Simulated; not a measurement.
Two runs on ScS

The cell is COD entry 1539525, as deposited and not checked against the literature; nothing was relaxed.

First run: DFT, PBE, all-electron LAPW, scalar-relativistic.

Command: `dft run input.yaml --threads 1 --pin off --max-ram 2048MiB --backend cpu --events-out ev --progress --plain --runs-dir out` The run took 26 s on 1 thread of Arm Neoverse V1, on a shared host, peak memory 0.57 GiB.

```yaml
crystal:
  lattice:
    - [0.0, 2.583, 2.583]
    - [2.583, 0.0, 2.583]
    - [2.583, 2.583, 0.0]
  atoms:
    - { symbol: Sc, position: [0.5, 0.5, 0.5] }
    - { symbol: S, position: [0.0, 0.0, 0.0] }
kpoints:
  mp_grid: { grid: [10, 10, 10] }
scf:
  occupations: { method: fermi_dirac, width: 0.02 }
hamiltonian:
  xc: pbe
  pseudopotentials: { kind: all_electron, lapw: { basis_error: 0.00025 } }
output:
  forces: true
  stress: true
  eigenvalues: true
basis:
  ecutwfc: 500
```

Result: converged; pressure 3.12 GPa; 8 SCF iterations.

Spin polarisation is left out, and whether a magnetic state lies lower isn't shown here.

The input is then changed:

```diff
@@ -11,6 +11,7 @@
 scf:
   occupations: { method: fermi_dirac, width: 0.02 }
+  convergence: { dr2_threshold: 1.0e-11 }
 hamiltonian:
-  xc: pbe
+  xc: r2scan
   pseudopotentials: { kind: all_electron, lapw: { basis_error: 0.00025 } }
 output:
```

(1) Predict the outcome of the changed run.

## Answers

(1) It converged; pressure 2.73 GPa; 12 SCF iterations.
